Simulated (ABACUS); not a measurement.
LaS:

```
CELL_PARAMETERS angstrom
0.00000 2.92700 2.92700
2.92700 0.00000 2.92700
2.92700 2.92700 0.00000
ATOMIC_POSITIONS crystal
La 0.00000 0.00000 0.00000
S 0.50000 0.50000 0.50000
```

- Program: ABACUS 3.10.1
- Task: single point
- Functional: PBE
- Potentials or basis: PseudoDojo NC SR 0.4.1 PBE standard
- Cutoff: 1510 eV
- Density cutoff: 6041 eV
- Basis: plane waves
- k mesh: 8 × 8 × 8
- Occupations: fermi-dirac, width 0.05 eV
- Spin: no spin polarisation

On this cell: pressure 1.1 GPa; largest force zero by symmetry; band gap on the k mesh none (metal or under the smearing width).

The same run follows on a disturbed copy (atoms moved at random, drawn with an rms of 0.05 Å):

```
CELL_PARAMETERS angstrom
0.00000 2.92700 2.92700
2.92700 0.00000 2.92700
2.92700 2.92700 0.00000
ATOMIC_POSITIONS crystal
La 0.99622 0.01299 0.99032
S 0.51666 0.49436 0.49167
```

Question: What does the disturbed cell give?

Answer: The energy (extrapolated to zero smearing) moves by +10.7 meV/atom; pressure 1.3 GPa; largest force 0.523 eV/Å; band gap on the k mesh none (metal or under the smearing width).

Forces on the atoms (eV/Å):
```
La  -0.324  0.410  0.034
S    0.324 -0.410 -0.034
```

Stress tensor (GPa, compression positive):
```
 1.37  0.09  0.01
 0.09  1.50 -0.01
 0.01 -0.01  1.17
```

Timing: of two timed runs behind this (PBE single point; inputs of 2 atoms), the shorter took 22 s of wall time and the longer 3.4 min, on 4 MPI ranks of Intel Xeon Platinum 8488C (Sapphire Rapids). Launch command: `OMP_NUM_THREADS=1 mpirun -np 4 abacus > log`. The hosts were shared with other jobs, which can slow a run.
